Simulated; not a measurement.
CaMg2S3O12: Field gradients at the nuclei

The cell is a Materials Project structure (computed, not necessarily an observed phase), taken as it stands.

```cif
data_CaMg2S3O12
_symmetry_space_group_name_H-M 'P6_3/m'
_symmetry_Int_Tables_number 176
_cell_length_a 8.4696
_cell_length_b 8.4696
_cell_length_c 7.4472
_cell_angle_alpha 90.000
_cell_angle_beta 90.000
_cell_angle_gamma 120.000
loop_
_atom_site_label
_atom_site_type_symbol
_atom_site_symmetry_multiplicity
_atom_site_Wyckoff_symbol
_atom_site_fract_x
_atom_site_fract_y
_atom_site_fract_z
Ca Ca 2 b 0.0000 0.0000 0.5000
Mg Mg 4 f 0.3333 0.6667 0.4528
S S 6 h 0.6701 0.6366 0.2500
O13 O 6 h 0.4802 0.6078 0.2500
O14 O 6 h 0.9633 0.8006 0.7500
O15 O 12 i 0.1423 0.7008 0.5858
```

One atom of each set is listed.

The numbers come from a DFT calculation (r2SCAN, plane waves and PAW, scalar-relativistic, 500 eV cutoff, Γ-centred 3×3×3 k-points, Fermi–Dirac smearing 0.02 eV).

V_zz is the principal component of the electric field gradient with the largest magnitude, η = (V_xx − V_yy)/V_zz and C_Q = eQV_zz/h.

⁴³Ca: I = 7/2, Q = -40.80 mb; Mg-25: I = 5/2, Q = 199.4 mb; S-33: I = 3/2, Q = -69.40 mb; 17O: I = 5/2, Q = -25.58 mb. Nuclear quadrupole moments: year-2017 set (Pyykkö).

```tsv
site	atoms	first shell	V_zz (10²¹ V/m²)	η	C_Q (MHz)
Ca	2	6 O at 2.43 Å	-4.99	0.00	4.92
Mg	4	6 O at 2.04–2.17 Å	0.086	0.00	0.417
S	6	4 O at 1.47–1.50 Å	-0.81	0.73	1.35
O13	6	1 S at 1.50 Å, 2 Mg at 2.17 Å	14.69	0.18	-9.09
O14	6	1 S at 1.49 Å; also 2 Ca at 2.43 Å	13.86	0.19	-8.57
O15	12	1 S at 1.47 Å, 1 Mg at 2.04 Å, angle 148°	14.21	0.10	-8.79
```

An axis of threefold or higher order runs through Ca and Mg, so V_zz lies along it and η is zero. At O13 V_zz points along its shortest bond, to S (within 4°). At O14 V_zz points along its bond to S (within 2°). At O15 V_zz points along the shorter of its two bonds, to S (within 2°).

The largest force is 0.5 eV/Å, so the atoms aren't at the calculated equilibrium and relaxing them would move these values.

The run behind this (36 atoms in its input) took 1.8 min of wall time on one thread of Intel Xeon Platinum 8259CL (Skylake/Cascade Lake). Launch command: `dft run input.yaml --threads 1 --pin off --max-ram 2560MiB --backend cpu --events-out ev --progress --plain --runs-dir out`. The host was shared, so the time is rough. The program was a development build.
